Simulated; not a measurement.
Al2O3, 10 atoms in the cell. The structure is trigonal, space group R-3 (No. 148). The conventional cell has a = 4.798 Å, b = 4.798 Å, c = 13.388 Å, α = 90.00°, β = 90.00°, γ = 120.00°. Al (site symmetry 3) is surrounded by 6 O at 1.83 to 2.00 Å. Al (site symmetry -3) is surrounded by 6 O at 1.92 Å. Al (site symmetry -3) is surrounded by 6 O at 1.91 Å. O (site symmetry 1) is surrounded by 4 Al at 1.83 to 2.00 Å. Measurements of this composition are mostly on another form, of space group No. 167.

```yaml
Program: an electronic-structure code
Task: relaxation of cell and atoms
Functional: PBEsol
Potentials_or_basis: built-in PAW
Cutoff: "420 eV (not typed: the program's choice for these potentials)"
k_mesh: 7 × 7 × 7
Occupations: fermi-dirac, width 0.05 eV
Spin: no spin polarisation
```

Potentials or basis: built-in PAW.

Run with:

```console
$ dft run input.yaml --threads 4 --pin off --max-ram 11264MiB --backend cpu --events-out ev --progress --plain --runs-dir out
```

Hardware: 4 threads of Intel(R) Xeon(R) Processor @ 2.50GHz (Skylake/Cascade Lake), on a shared host.

Estimate the wall time of this run.

Wall time 44 s on 4 threads of Intel(R) Xeon(R) Processor @ 2.50GHz (Skylake/Cascade Lake), on a shared host, peak memory 0.53 GiB. Counts: scf iterations 36, plane waves 1725, k points 60, bands 34, ion steps 8.
